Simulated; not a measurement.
CrSBr:

```
CELL_PARAMETERS angstrom
3.54046 0.00000 0.00000
0.00000 4.75547 0.00000
0.00000 0.00000 8.39404
ATOMIC_POSITIONS crystal
Br 0.50000 0.50000 0.33404
Br 0.00000 0.00000 0.66596
Cr 0.00000 0.50000 0.12126
Cr 0.50000 0.00000 0.87874
S 0.00000 0.00000 0.07050
S 0.50000 0.50000 0.92950
```

The cell is a database's computed one.

Base run:

* Program: an electronic-structure code
* Functional: PBEsol
* Potentials or basis: all-electron LAPW, scalar-relativistic
* Cutoff: 258 eV (chosen from the basis error)
* Basis error allowed: 0.002 eV/atom
* k mesh: 8 × 6 × 3
* Occupations: fermi-dirac, width 0.05 eV
* Spin: collinear spin, ferromagnetic start
* Starting moments: [0.0, 0.0, 3.0, 3.0, 0.0, 0.0] μB

Its results: band gap on the k mesh 0.32 eV, direct; pressure -2.9 GPa; net moment 6.00 μB per cell; site moments Br +0.01; Cr +2.92; S -0.10 μB; largest force 0.340 eV/Å.

The run is repeated on the same cell with these changes: functional from PBEsol to r2SCAN. What comes out?

Band gap on the k mesh 1.07 eV, indirect (least direct gap 1.08 eV); pressure -0.1 GPa; net moment 6.00 μB per cell; site moments Br -0.00; Cr +2.98; S -0.11 μB; largest force 0.016 eV/Å.

r2SCAN gives the wider gap, since meta-GGAs in the generalised Kohn-Sham scheme recover part of the derivative discontinuity.

Caveats: only a ferromagnetic start was run, and an antiferromagnetic order may lie lower in energy.

Wall times with 6 atoms in the input: PBEsol band structure, 82 s; r2SCAN band structure, 90 s. They ran on 4 threads of AMD EPYC 7R13 (Zen 3). Launch command: `dft run input.yaml --threads 4 --pin off --max-ram 14336MiB --backend cpu --events-out ev --progress --plain --runs-dir out`. This isn't a like-for-like benchmark. The hosts were shared, and the program was a development build.
